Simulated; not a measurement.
**ScAl2: rattling a relaxed structure**

It was relaxed at this level from a Materials Project cell.

Level of theory: DFT PBE, scalar-relativistic, plane waves, PAW. Cutoff 420 eV; k points 10×10×10 on the computed 6-atom cell (Γ-centred); Gaussian smearing, width 0.10 eV; no spin polarisation.

The cell below (6 atoms, space group Fd-3m (No. 227)) is relaxed within its symmetry.

```yaml
crystal:
  lattice:
    - [0.00000, 3.79356, 3.79356]
    - [3.79356, 0.00000, 3.79356]
    - [3.79356, 3.79356, 0.00000]
  atoms:
    - { symbol: Sc, position: [0.00000, 0.00000, 0.00000] }
    - { symbol: Sc, position: [0.25000, 0.25000, 0.25000] }
    - { symbol: Al, position: [0.62500, 0.62500, 0.62500] }
    - { symbol: Al, position: [0.12500, 0.62500, 0.62500] }
    - { symbol: Al, position: [0.62500, 0.12500, 0.62500] }
    - { symbol: Al, position: [0.62500, 0.62500, 0.12500] }
```

For the test a repeat of it with 12 atoms (edges 5.36, 5.36, 9.29 Å) was strained at random (σ = 1.5 % a component), the atoms were moved at random (σ = 0.05 Å), and all was relaxed again on a coarse 6×6×6 mesh (in the run’s order of axes) with 0.20 eV smearing, with no symmetry imposed.

**Question.** Is the structure stable against such a distortion?

**Answer.** It returns, within 1 meV/atom of the unmoved cell on that mesh and with the same symmetry when read at 0.1 Å. So it is stable against the distortions that fit this cell and that this random move excites. Modes that don't fit the cell aren't tested.

Wall times, where recorded: PBE single point (12 atoms), 9.4 s; PBE cell relaxation (2 runs, 6 to 12 atoms), 14 s to 3.4 min each. They ran on one thread of Intel Xeon 6975P-C (Granite Rapids). Launch command: `dft run input.yaml --threads 1 --pin off --max-ram 2560MiB --backend cpu --events-out ev --progress --plain --runs-dir out`. This isn't a like-for-like benchmark. The hosts were shared, and the program was a development build.
